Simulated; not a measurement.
EuMn2As2 with scf.occupations.method, scf.occupations.width changed

Level of theory: PBE, collinear spin, scalar-relativistic; plane waves to 420 eV (PAW set soft_2), k-mesh 9×9×4. These are the settings of the reference run.

Cell:

```
CELL_PARAMETERS angstrom
3.98622 0.00000 0.00000
-1.99311 3.45217 0.00000
0.00000 0.00000 7.08664
ATOMIC_POSITIONS crystal
Eu 0.00000 0.00000 0.00000
Mn 0.33333 0.66667 0.61274
Mn 0.66667 0.33333 0.38726
As 0.33333 0.66667 0.27316
As 0.66667 0.33333 0.72684
```

The reference run of this cell is solved again as a single point with these keys changed:

| key | reference run | changed run |
| --- | --- | --- |
| scf.occupations.method | gaussian | cold |
| scf.occupations.width | 0.05 | 0.1 |

Task: How far do the results move?

Result: 

| quantity | reference run | changed run |
| --- | --- | --- |
| energy, changed less reference (meV an atom) | 0 | 0.0 |
| pressure (GPa) | 0.0 | 0.1 |
| largest force (eV/Å) | 0.00 | 0.01 |
| gap on the mesh (eV) | 0.00 | 0.00 |
| moment of the cell (μB) | 11.76 | 11.82 |

The results hardly move, so these settings together matter little here. It took 26 iterations.

Caveats: the reference run: 4f shell without a U, which puts 4f levels too near the Fermi level; the reference run: open f or d shells may hold a state above the lowest; a single point, atoms not relaxed again.

Cost: of two timed runs behind this (inputs of 5 atoms), the shorter needed 8.6 s of wall time and the longer 66 s, on 8 threads of AMD EPYC 7R43 (Zen 3). Of these: PBE cell relaxation, 66 s. Launch command: `dft run input.yaml --threads 8 --pin off --max-ram 14336MiB --backend cpu --events-out ev --progress --plain --runs-dir out`. The hosts were shared with other jobs. The program was a development build.
